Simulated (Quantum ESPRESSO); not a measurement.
# SnSe2 (P-3m1) in Quantum ESPRESSO: settings compared, part 2 of 2

Quantum ESPRESSO 7.5. Earlier steps stand in the parts before.

**4. Single point, LDA, 25.21 Å³/atom**

pw.in

```
&CONTROL
  calculation = 'scf'
  prefix = 'pwscf'
  outdir = './tmp'
  pseudo_dir = './pseudo'
  tprnfor = .true.
  tstress = .true.
  disk_io = 'nowf'
/
&SYSTEM
  ibrav = 0
  nat = 3
  ntyp = 2
  ecutwfc = 86
  nbnd = 32
  occupations = 'smearing'
  smearing = 'fd'
  degauss = 0.00367493
/
&ELECTRONS
  conv_thr = 6d-10
  electron_maxstep = 120
  mixing_beta = 0.5
/
ATOMIC_SPECIES
Sn   118.7100 Sn.upf
Se    78.9710 Se.upf
CELL_PARAMETERS angstrom
   3.7854220481    0.0000000000    0.0000000000
  -1.8927110241    3.2782716577    0.0000000000
   0.0000000000    0.0000000000    6.0948175511
ATOMIC_POSITIONS crystal
Sn     0.0000000000    0.0000000000    0.0000000000
Se     0.6666666667    0.3333333333    0.7510000000
Se     0.3333333333    0.6666666667    0.2490000000
K_POINTS automatic
8 8 5 0 0 0
```

The run is started by

```bash
$ OMP_NUM_THREADS=1 pw.x -in pw.in > pw.out
```

It converged, with:

```
Free energy            : -8734.1825 eV
Pressure               : 2.5 GPa
Largest force          : 0.696 eV/Å
Band gap on the k mesh : 0.68 eV, indirect (least direct gap 0.93 eV)
```

Caveat: spin-orbit coupling is left out, which moves the levels of the heavy elements; an odd mesh through Γ misses points on the zone boundary, where band edges often lie.

**5. Single point, LDA, 25.73 Å³/atom**

Edit pw.in of step 4 so:

```diff
@@ -28,5 +28,5 @@
 CELL_PARAMETERS angstrom
-   3.7854220481    0.0000000000    0.0000000000
-  -1.8927110241    3.2782716577    0.0000000000
-   0.0000000000    0.0000000000    6.0948175511
+   3.8110000000    0.0000000000    0.0000000000
+  -1.9055000000    3.3004228138    0.0000000000
+   0.0000000000    0.0000000000    6.1360000000
 ATOMIC_POSITIONS crystal
```

The run is started by

```bash
$ OMP_NUM_THREADS=1 pw.x -in pw.in > pw.out
```

Results (log left out):

* Free energy: -8734.1986 eV
* Pressure: 0.9 GPa
* Largest force: 0.495 eV/Å
* Band gap on the k mesh: 0.65 eV, indirect (least direct gap 0.84 eV)

Caveat: spin-orbit coupling is left out, which moves the levels of the heavy elements; an odd mesh through Γ misses points on the zone boundary, where band edges often lie.

**6. Single point, LDA, 26.24 Å³/atom**

Edit pw.in of step 5 so:

```diff
@@ -28,5 +28,5 @@
 CELL_PARAMETERS angstrom
-   3.8110000000    0.0000000000    0.0000000000
-  -1.9055000000    3.3004228138    0.0000000000
-   0.0000000000    0.0000000000    6.1360000000
+   3.8362391461    0.0000000000    0.0000000000
+  -1.9181195731    3.3222805555    0.0000000000
+   0.0000000000    0.0000000000    6.1766369459
 ATOMIC_POSITIONS crystal
```

Potentials or basis: PseudoDojo 0.4.1 SR LDA standard.

The run is started by

```bash
$ OMP_NUM_THREADS=1 pw.x -in pw.in > pw.out
```

It converged, with:

```yaml
Free_energy: -8734.2006 eV
Pressure: -0.5 GPa
Largest_force: 0.309 eV/Å
Band_gap_on_the_k_mesh: 0.63 eV, indirect (least direct gap 0.77 eV)
```

Caveat: spin-orbit coupling is left out, which moves the levels of the heavy elements; an odd mesh through Γ misses points on the zone boundary, where band edges often lie.

**7. Single point, LDA, 26.76 Å³/atom**

Edit pw.in of step 6 so:

```diff
@@ -28,5 +28,5 @@
 CELL_PARAMETERS angstrom
-   3.8362391461    0.0000000000    0.0000000000
-  -1.9181195731    3.3222805555    0.0000000000
-   0.0000000000    0.0000000000    6.1766369459
+   3.8611504880    0.0000000000    0.0000000000
+  -1.9305752440    3.3438544104    0.0000000000
+   0.0000000000    0.0000000000    6.2167461018
 ATOMIC_POSITIONS crystal
```

The run is started by

```bash
$ OMP_NUM_THREADS=1 pw.x -in pw.in > pw.out
```

It converged, with:

```
Free energy            : -8734.1900 eV
Pressure               : -1.7 GPa
Largest force          : 0.138 eV/Å
Band gap on the k mesh : 0.60 eV, indirect (least direct gap 0.70 eV)
```

Caveat: spin-orbit coupling is left out, which moves the levels of the heavy elements; an odd mesh through Γ misses points on the zone boundary, where band edges often lie.

**8. Single point, LDA, 27.27 Å³/atom**

Edit pw.in of step 7 so:

```diff
@@ -28,5 +28,5 @@
 CELL_PARAMETERS angstrom
-   3.8611504880    0.0000000000    0.0000000000
-  -1.9305752440    3.3438544104    0.0000000000
-   0.0000000000    0.0000000000    6.2167461018
+   3.8857444663    0.0000000000    0.0000000000
+  -1.9428722331    3.3651534204    0.0000000000
+   0.0000000000    0.0000000000    6.2563442784
 ATOMIC_POSITIONS crystal
```

The run is started by

```bash
$ OMP_NUM_THREADS=1 pw.x -in pw.in > pw.out
```

The run converged. Its results:

- Free energy: -8734.1680 eV
- Pressure: -2.8 GPa
- Largest force: 0.019 eV/Å
- Band gap on the k mesh: 0.57 eV, indirect (least direct gap 0.63 eV)

Caveat: spin-orbit coupling is left out, which moves the levels of the heavy elements; an odd mesh through Γ misses points on the zone boundary, where band edges often lie.

**9. Equation of state, LDA**

Potentials or basis: PseudoDojo 0.4.1 SR LDA standard.

This step only gathers the single runs of the series.

What came out:

- Equilibrium volume: 26.06 Å³/atom
- Bulk modulus at fixed shape and positions: 69 GPa
- Pressure derivative of the bulk modulus: 4.7

Energy against volume, from the lowest point:
```tsv
volume (Å³/atom)	energy (meV/atom)
24.182	33.25
24.697	16.69
25.212	6.03
25.726	0.66
26.241	0.00
26.755	3.55
27.270	10.85
```

Caveat: the cell was scaled at fixed shape and fractional positions, which overstates the stiffness of a crystal with free parameters, most of all of layers and chains.

**10. Band structure, PBE**

pw.in

```
&CONTROL
  calculation = 'scf'
  prefix = 'pwscf'
  outdir = './tmp'
  pseudo_dir = './pseudo'
  tprnfor = .true.
  tstress = .true.
  disk_io = 'low'
/
&SYSTEM
  ibrav = 0
  nat = 3
  ntyp = 2
  ecutwfc = 86
  nbnd = 32
  occupations = 'smearing'
  smearing = 'fd'
  degauss = 0.00367493
/
&ELECTRONS
  conv_thr = 6d-10
  electron_maxstep = 120
  mixing_beta = 0.5
/
ATOMIC_SPECIES
Sn   118.7100 Sn.upf
Se    78.9710 Se.upf
CELL_PARAMETERS angstrom
   3.8110000000    0.0000000000    0.0000000000
  -1.9055000000    3.3004228138    0.0000000000
   0.0000000000    0.0000000000    6.1360000000
ATOMIC_POSITIONS angstrom
Sn     0.0000000000    0.0000000000    0.0000000000
Se     1.9055000002    1.1001409378    4.6081360000
Se    -0.0000000002    2.2002818760    1.5278640000
K_POINTS automatic
8 8 5 0 0 0
```

bands.in

```
&CONTROL
  calculation = 'bands'
  prefix = 'pwscf'
  outdir = './tmp'
  pseudo_dir = './pseudo'
  disk_io = 'low'
  verbosity = 'high'
/
&SYSTEM
  ibrav = 0
  nat = 3
  ntyp = 2
  ecutwfc = 86
  nbnd = 32
  occupations = 'smearing'
  smearing = 'fd'
  degauss = 0.00367493
/
&ELECTRONS
  conv_thr = 1d-08
  electron_maxstep = 120
  mixing_beta = 0.5
  diago_full_acc = .true.
/
ATOMIC_SPECIES
Sn   118.7100 Sn.upf
Se    78.9710 Se.upf
CELL_PARAMETERS angstrom
   3.8110000000    0.0000000000    0.0000000000
  -1.9055000000    3.3004228138    0.0000000000
   0.0000000000    0.0000000000    6.1360000000
ATOMIC_POSITIONS angstrom
Sn     0.0000000000    0.0000000000    0.0000000000
Se     1.9055000002    1.1001409378    4.6081360000
Se    -0.0000000002    2.2002818760    1.5278640000
K_POINTS crystal
60
 0.0000000000  0.0000000000  0.0000000000 1
 0.0714285714  0.0000000000  0.0000000000 1
 0.1428571429  0.0000000000  0.0000000000 1
 0.2142857143  0.0000000000  0.0000000000 1
 0.2857142857  0.0000000000  0.0000000000 1
 0.3571428571  0.0000000000  0.0000000000 1
 0.4285714286  0.0000000000  0.0000000000 1
 0.5000000000  0.0000000000  0.0000000000 1
 0.4583333333  0.0833333333  0.0000000000 1
 0.4166666667  0.1666666667  0.0000000000 1
 0.3750000000  0.2500000000  0.0000000000 1
 0.3333333333  0.3333333333  0.0000000000 1
 0.2962962963  0.2962962963  0.0000000000 1
 0.2592592593  0.2592592593  0.0000000000 1
 0.2222222222  0.2222222222  0.0000000000 1
 0.1851851852  0.1851851852  0.0000000000 1
 0.1481481481  0.1481481481  0.0000000000 1
 0.1111111111  0.1111111111  0.0000000000 1
 0.0740740741  0.0740740741  0.0000000000 1
 0.0370370370  0.0370370370  0.0000000000 1
 0.0000000000  0.0000000000  0.0000000000 1
 0.0000000000  0.0000000000  0.1250000000 1
 0.0000000000  0.0000000000  0.2500000000 1
 0.0000000000  0.0000000000  0.3750000000 1
 0.0000000000  0.0000000000  0.5000000000 1
 0.0625000000  0.0000000000  0.5000000000 1
 0.1250000000  0.0000000000  0.5000000000 1
 0.1875000000  0.0000000000  0.5000000000 1
 0.2500000000  0.0000000000  0.5000000000 1
 0.3125000000  0.0000000000  0.5000000000 1
 0.3750000000  0.0000000000  0.5000000000 1
 0.4375000000  0.0000000000  0.5000000000 1
 0.5000000000  0.0000000000  0.5000000000 1
 0.4666666667  0.0666666667  0.5000000000 1
 0.4333333333  0.1333333333  0.5000000000 1
 0.4000000000  0.2000000000  0.5000000000 1
 0.3666666667  0.2666666667  0.5000000000 1
 0.3333333333  0.3333333333  0.5000000000 1
 0.3030303030  0.3030303030  0.5000000000 1
 0.2727272727  0.2727272727  0.5000000000 1
 0.2424242424  0.2424242424  0.5000000000 1
 0.2121212121  0.2121212121  0.5000000000 1
 0.1818181818  0.1818181818  0.5000000000 1
 0.1515151515  0.1515151515  0.5000000000 1
 0.1212121212  0.1212121212  0.5000000000 1
 0.0909090909  0.0909090909  0.5000000000 1
 0.0606060606  0.0606060606  0.5000000000 1
 0.0303030303  0.0303030303  0.5000000000 1
 0.0000000000  0.0000000000  0.5000000000 1
 0.5000000000  0.0000000000  0.5000000000 1
 0.5000000000  0.0000000000  0.3750000000 1
 0.5000000000  0.0000000000  0.2500000000 1
 0.5000000000  0.0000000000  0.1250000000 1
 0.5000000000  0.0000000000  0.0000000000 1
 0.3333333333  0.3333333333  0.0000000000 1
 0.3333333333  0.3333333333  0.1000000000 1
 0.3333333333  0.3333333333  0.2000000000 1
 0.3333333333  0.3333333333  0.3000000000 1
 0.3333333333  0.3333333333  0.4000000000 1
 0.3333333333  0.3333333333  0.5000000000 1
```

Potentials or basis: PseudoDojo 0.4.1 SR PBE standard.

The run is started by

```bash
$ OMP_NUM_THREADS=1 pw.x -in pw.in > pw.out
$ OMP_NUM_THREADS=1 pw.x -in bands.in > bands.out
```

It converged, with:

```
Free energy             : -8743.3468 eV
Pressure                : 5.7 GPa
Largest force           : 0.818 eV/Å
Band gap on the k mesh  : 0.79 eV, indirect (least direct gap 1.06 eV)
Band gap along the path : 0.73 eV, indirect (least direct gap 1.06 eV)
```

Forces in eV/Å, atoms in the order of the input:
```
Sn   0.000  0.000  0.000
Se   0.000  0.000 -0.818
Se   0.000  0.000  0.818
```

Stress tensor (GPa, compression positive):
```
5.27 0.00 0.00
0.00 5.27 0.00
0.00 0.00 6.67
```

Levels at the corners of the path, in eV from the valence-band top:
| point | band 20 | band 21 | band 22 | band 23 | band 24 | band 25 | band 26 | band 27 |
| --- | --- | --- | --- | --- | --- | --- | --- | --- |
| Γ | -0.74 | -0.45 | -0.45 | -0.04 | 1.02 | 2.91 | 4.59 | 4.59 |
| M | -2.95 | -2.73 | -1.25 | -0.36 | 1.10 | 3.75 | 5.40 | 5.43 |
| K | -3.76 | -3.40 | -1.57 | -1.57 | 1.37 | 6.60 | 6.60 | 7.16 |
| Γ | -0.74 | -0.45 | -0.45 | -0.04 | 1.02 | 2.91 | 4.59 | 4.59 |
| A | -0.83 | -0.83 | -0.30 | -0.30 | 2.38 | 2.87 | 4.32 | 4.32 |
| L | -2.57 | -2.04 | -0.89 | -0.75 | 0.81 | 4.23 | 4.80 | 5.79 |
| H | -4.26 | -3.77 | -0.42 | -0.42 | 2.49 | 4.69 | 4.69 | 6.19 |
| A | -0.83 | -0.83 | -0.30 | -0.30 | 2.38 | 2.87 | 4.32 | 4.32 |
| L | -2.57 | -2.04 | -0.89 | -0.75 | 0.81 | 4.23 | 4.80 | 5.79 |
| M | -2.95 | -2.73 | -1.25 | -0.36 | 1.10 | 3.75 | 5.40 | 5.43 |
| K | -3.76 | -3.40 | -1.57 | -1.57 | 1.37 | 6.60 | 6.60 | 7.16 |
| H | -4.26 | -3.77 | -0.42 | -0.42 | 2.49 | 4.69 | 4.69 | 6.19 |

Caveat: spin-orbit coupling is left out, which moves the levels of the heavy elements; this functional lacks dispersion, which binds the layers, so the pressure and a relaxed spacing across them are unreliable.
